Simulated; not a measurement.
# A point defect in InP

Theory: DFT PBE, scalar-relativistic, plane waves, PAW. Settings: 420 eV cutoff, 3×3×3 k-mesh, Gaussian smearing of 0.02 eV, collinear spin in charge 0 alone.

Host crystal, relaxed:

```
CELL_PARAMETERS angstrom
0.00000 2.97989 2.97989
2.97989 0.00000 2.97989
2.97989 2.97989 0.00000
ATOMIC_POSITIONS crystal
In 0.00000 0.00000 0.00000
P 0.75000 0.75000 0.75000
```

Supercell of 16 atoms, rows in host cell vectors: 0 -2 2; 0 0 2; -2 0 2. Atoms relax at the host's cell from a start displaced at random by 0.06 Å near the defect, so other minima may exist. The cell is small, so energies carry finite-size errors of tenths of an eV. The host's Kohn–Sham gap is 0.44 eV. Atoms are taken from and returned to the elements' standard states. Charged cells are corrected for image charges with the computed static dielectric tensor (mean 15.1) and aligned with the host's potential at far atoms (alignment terms reach 0.18 eV; the program doubts the alignment in some charges, where it is up to 0.18 eV). No band-filling term is added, and the Fermi level counts from the host's valence band top.

The defect is a foreign atom on a P site at (0.750, 0.750, 0.750) of the host cell.

| charge | E_f at the valence band top (eV) | over the neutral state (eV) | moment (μB) | largest move (Å) | atoms near the site |
| --- | --- | --- | --- | --- | --- |
| 0 | 3.77 | 0.00 | 0.40 | 0.28 | 3 In at 2.30 Å, 1 In at 2.31 Å |
| -1 | 3.74 | -0.02 | 0.00 | 0.28 | 4 In at 2.30 Å |

Among the charges computed the stable one is -1 at the valence band top and stays so across the gap. In charge 0 the extra carrier would gain by moving to a band edge of the host, so it isn't bound in the gap. In charge 0, -1 the cell has partly filled bands: a level of the defect may be part filled, the carrier may sit in the host's bands, or levels may cross between the k points, so transitions that involve it are doubtful. Fractional moments come from partly filled bands of the small cell.

(1) Which element is it? Judge by the nearest distance in charge 0 and covalent radii.
A. Au
B. Ba
C. C
D. H
E. Cu

Answers

(1) C. The nearest neighbour is In at 2.30 Å, and the summed covalent radii with In are 2.78 Å for Au, 3.57 Å for Ba, 2.18 Å for C, 2.74 Å for Cu, 1.73 Å for H, so C fits best. Bonds can miss such sums by a tenth of an ångström or more.

Cost: 3 runs of about 22 core-minutes in all, on Intel Xeon Processor @ 2.10GHz (Emerald Rapids) (shared hosts).